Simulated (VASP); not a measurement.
A run of VASP 6.6.1:

Contents of INCAR:

```
PREC = Accurate
ENCUT = 600
EDIFF = 1E-6
ISMEAR = -1
SIGMA = 0.05
LREAL = False
LASPH = True
NELM = 60
ALGO = Normal
ISIF = 3
LWAVE = False
LCHARG = False
GGA = PE
IBRION = 2
NSW = 40
EDIFFG = -0.01
```

Contents of KPOINTS:

```
regular mesh
0
Gamma
  8 8 8
```

Contents of POSCAR:

```
HgS
1.0
    0.0000000000      2.9258500000      2.9258500000
    2.9258500000      0.0000000000      2.9258500000
    2.9258500000      2.9258500000      0.0000000000
Hg S
1 1
Direct
    0.0000000000      0.0000000000      0.0000000000
    0.7500000000      0.7500000000      0.7500000000
```

Potentials or basis: VASP PAW PBE potentials, release 64 (Hg, S).

The run is started by

```console
$ cat potpaw_PBE.64/Hg/POTCAR potpaw_PBE.64/S/POTCAR > POTCAR
$ mpirun -np 1 vasp_std > vasp.out
```

Hardware: 1 thread of Intel(R) Xeon(R) Platinum 8259CL CPU @ 2.50GHz (Skylake/Cascade Lake), on a shared host.

How long does it take, and how much memory?

Wall time 53 s on 1 thread of Intel(R) Xeon(R) Platinum 8259CL CPU @ 2.50GHz (Skylake/Cascade Lake), with other jobs on the host, peak memory 0.22 GiB. Counts: scf iterations 30, k points 29, ion steps 3.
